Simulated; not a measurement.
# Band edges of ZnF₂ (P4_2/mnm)

```xyz
6
Lattice="4.7035 0.0000 0.0000 0.0000 4.7035 0.0000 0.0000 0.0000 3.1267" Properties=species:S:1:pos:R:3 pbc="T T T"
Zn    0.0000    0.0000    0.0000
Zn    2.3517    2.3517    1.5633
F     1.4261    1.4261    0.0000
F     0.9257    3.7778    1.5633
F     3.2774    3.2774    0.0000
F     3.7778    0.9257    1.5633
```

The conventional cell has a = 4.703 Å, b = 4.703 Å, c = 3.127 Å, α = 90.00°, β = 90.00°, γ = 90.00°. Zn (atom 1) is surrounded by 6 F at 2.02 to 2.04 Å. F (atom 3) is surrounded by 3 Zn at 2.02 to 2.04 Å.

Computed, not measured; unless marked otherwise by r²SCAN, all-electron LAPW, scalar-relativistic. k mesh 4×4×6, fixed occupations, basis error target 1 meV/atom. The cell was relaxed by PAW under this functional.

Extrema are searched on a 6×6×10 mesh and refined by Newton steps; masses come from band slopes 0.005 Å⁻¹ away, 1/m* = (1/ħ²) d²E/dk², negative for holes (the finite step makes the lightest masses up to about 3 % heavy). k is in units of the reciprocal vectors.

(1) Where are the band edges, and is the gap direct?

(2) What are the electron masses at the edge?

(3) What are the hole masses at the edge?

(4) Along the Cartesian direction z the conduction slope is 0.09008 eV·Å one step out. What is it four steps out, and what does that say?

(5) What electronic dielectric constant and refractive index follow from the same bands (independent particles)?

(6) What gap does PAW give in the same cell?

Answers

(1) The valence maximum lies at Gamma (0.000, 0.000, 0.000) and the conduction minimum at Gamma (0.000, 0.000, 0.000), so the generalised Kohn-Sham gap of 4.316 eV is direct. A further valence extremum at R (0.000, -0.500, -0.500) lies 0.061 eV from the edge (2 equivalent points).

(2) The principal masses are 0.423, 0.461, 0.461 mₑ. One valley has a density-of-states mass (m₁m₂m₃)^(1/3) = 0.448; the direction-averaged conductivity mass 3/Σ(1/mᵢ) is 0.447 mₑ.

(3) The principal masses are 2.13, 3.35, 3.35 mₑ. One valley has a density-of-states mass (m₁m₂m₃)^(1/3) = 2.88; the direction-averaged conductivity mass 3/Σ(1/mᵢ) is 2.81 mₑ.

(4) 0.36 eV·Å, 3.996 times the first; a parabola would give 4, so the band is nearly parabolic here.

(5) ε∞ = (2.32, 2.32, 2.41), so n ≈ √ε∞ = 1.53 (mean over directions) well under the gap and the normal reflectivity is ((n − 1)/(n + 1))² = 0.044. Local fields, left out here, lower ε∞ by several per cent.

(6) 4.278 eV, -38 meV from the LAPW value.

Known limits: semilocal gaps are low, and what follows the gap (onsets, screening, light masses) shifts with it; without spin-orbit coupling, bands that meet at the valence top are not the light and heavy holes of experiment; the frozen-core PAW files of the compared runs were fitted under PBE, their cores solved anew for this functional.

Run times: 3 timed runs behind this (inputs of 6 atoms) took 8 s to 3.6 min of wall time each, on 2 threads of Arm Neoverse V2. Among them: r2SCAN band structure, 3.6 min. Launch command: `dft run input.yaml --threads 2 --pin off --max-ram 6144MiB --backend cpu --events-out ev --progress --plain --runs-dir out`. The hosts were shared, so the times are rough. The program was a development build.
